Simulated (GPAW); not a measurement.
Runs of GPAW 26.7.0 on CaO. Symmetry: Fm-3m, No. 225, cubic system. The conventional cell has a = 4.807 Å, b = 4.807 Å, c = 4.807 Å, α = 90.00°, β = 90.00°, γ = 90.00°. Around Ca (site symmetry m-3m) lie 6 O at 2.40 Å. O (site symmetry m-3m) has 6 Ca at 2.40 Å as nearest neighbours. The cell is a database's computed one.

```csv
task,level,potentials or basis,cell,smearing,optimizer,fmax,max steps,convergence,band path,gap on the mesh (eV),pressure (GPa),relaxed volume (Å³/atom)
single point,PBE,"GPAW PAW data sets (gpaw-data 1.2.1), pw",as given,gaussian 0.018 eV,-,-,-,-,-,3.69,2.2,-
relaxation of cell and atoms,RPBE,"the program's PAW data sets (release 1.2.1) made for this functional, pw",relaxed,fermi-dirac 0.05 eV,LBFGS,0.05 eV/Å,40,density=1e-05 forces=0.0001,-,(c),0.3,14.64
single point,PBE,"GPAW PAW data sets (gpaw-data 1.2.1), pw",as given,gaussian 0.024 eV,-,-,-,-,-,3.69,2.2,-
band structure,PBE,"GPAW PAW data sets (gpaw-data 1.2.1), pw",as given,fermi-dirac 0.05 eV,-,-,-,-,"GXWKGLUWLK,UX",3.69,2.2,-
single point,PBE,"GPAW PAW data sets (gpaw-data 1.2.1), pw",as given,gaussian 0.022 eV,-,-,-,-,-,3.69,2.2,-
relaxation of cell and atoms,PBE,"GPAW PAW data sets (gpaw-data 1.2.1), pw",relaxed,fermi-dirac 0.05 eV,BFGS,0.02 eV/Å,100,density=1e-05 forces=0.0001,-,3.69,0.0,14.16
relaxation of cell and atoms,revPBE,"the program's PAW data sets (release 1.2.1) made for this functional, pw",relaxed to 20 GPa,fermi-dirac 0.05 eV,LBFGS,0.02 eV/Å,40,density=1e-05 forces=0.0001,-,3.73,19.9,-
single point,PBE,"GPAW PAW data sets (gpaw-data 1.2.1), pw",as given,gaussian 0.013 eV,-,-,-,-,-,3.69,2.2,-
relaxation of cell and atoms,LDA,"the program's PAW data sets (release 1.2.1) made for this functional, pw",relaxed,fermi-dirac 0.05 eV,LBFGS,0.02 eV/Å,100,density=1e-05 forces=0.0001,-,(b),0.0,(a)
single point,PBE,"GPAW PAW data sets (gpaw-data 1.2.1), pw",as given,gaussian 0.02 eV,-,-,-,-,-,3.69,2.2,-
relaxation of cell and atoms,BLYP,"PAW data sets generated in the run's folder for this functional, pw",relaxed,fermi-dirac 0.05 eV,FIRE,0.01 eV/Å,100,density=1e-05 forces=0.0001,-,3.78,0.0,14.50
single point,PBE,"GPAW PAW data sets (gpaw-data 1.2.1), pw",as given,gaussian 0.028 eV,-,-,-,-,-,3.69,2.2,-
```

Alike in all rows: no spin polarisation; k mesh 10 × 10 × 10; cutoff (eV) 800.

Estimate the missing entries.

(a) 13.14; (b) 3.50; (c) 3.80.

Caveats: the real-space grid changes only in steps as the cell moves (some runs).

A k mesh can miss the band edges.

Wall times with 2 atoms in the input: PBE single point (6 runs), 23 to 24 s each; PBE band structure, 59 s; PBE cell relaxation, 62 s; RPBE cell relaxation, 70 s; LDA cell relaxation, 81 s; revPBE cell relaxation, 89 s; BLYP cell relaxation, 3.8 min. They ran on one thread of Arm Neoverse V1. The times give a sense of scale, and aren't a controlled comparison. The hosts were shared with other jobs.
